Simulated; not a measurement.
AlGaN₂: moving Ga off its site

AlGaN₂, P3m1, a = 3.143 Å, c = 5.093 Å. The structure is a Materials Project entry; whether it is the stable form wasn't checked. The program: r2SCAN, PAW, 500 eV, Γ-centred 12×12×6 mesh on 4 atoms, Gaussian smearing 0.05 eV; no spin polarisation.

```
CELL_PARAMETERS angstrom
3.14336 0.00000 0.00000
-1.57168 2.72223 0.00000
0.00000 0.00000 5.09305
ATOMIC_POSITIONS crystal
Al 0.00000 0.00000 0.99931
Ga 0.66667 0.33333 0.49730
N 0.66667 0.33333 0.11220
N 0.00000 0.00000 0.62758
```

Atom 2 (Ga) moves by x along the unit vector (0.000, 0.000, 1.000), with its periodic images; all else is held. y is the free energy of the cell over the start, F the force along the path summed over the moved atoms.

| x (Å) | y (meV) | F (eV/Å) |
| --- | --- | --- |
| -0.200 | ? | ? |
| -0.120 | 171.9 | 3.07 |
| -0.040 | 17.4 | 0.89 |
| 0.000 | 0.0 | 0.00 |
| 0.080 | 59.9 | -1.43 |
| 0.160 | 217.7 | -2.46 |

**Question.** Fit y = c2 x² + c3 x³ + c4 x⁴ to the energies of the other rows, give the force constant, and predict energy and force of the missing row.

**Answer.** Least squares on the rows shown. y = 10318 x² − 12571 x³ + 7686.6 x⁴. The force constant is 2 c2 = 20.6 eV/Å² (for all images moving together, not for a lone atom). The force −dy/dx at the missing row is 5.88 eV/Å (computed 5.91). At x = -0.200 the fit asked for gives 525.6 meV. The run gave 526.2 meV, so the fit is 0.6 meV too low, a small miss on the scale of the series. The form still works here, 29 % of the fitted range beyond its end.

Cost: 6 of the runs behind this (r2SCAN single point; inputs of 4 atoms) took 4.4 to 31 s of wall time each (median 30 s), on 1 to 2 threads of Intel Xeon 6975P-C (Granite Rapids) or Intel Xeon at 2.5 GHz (Skylake/Cascade Lake). Launch command of the longest: `dft run input.yaml --threads 1 --pin off --max-ram 2560MiB --backend cpu --events-out ev --progress --plain --runs-dir out`. The hosts were shared with other jobs. The program was a development build.
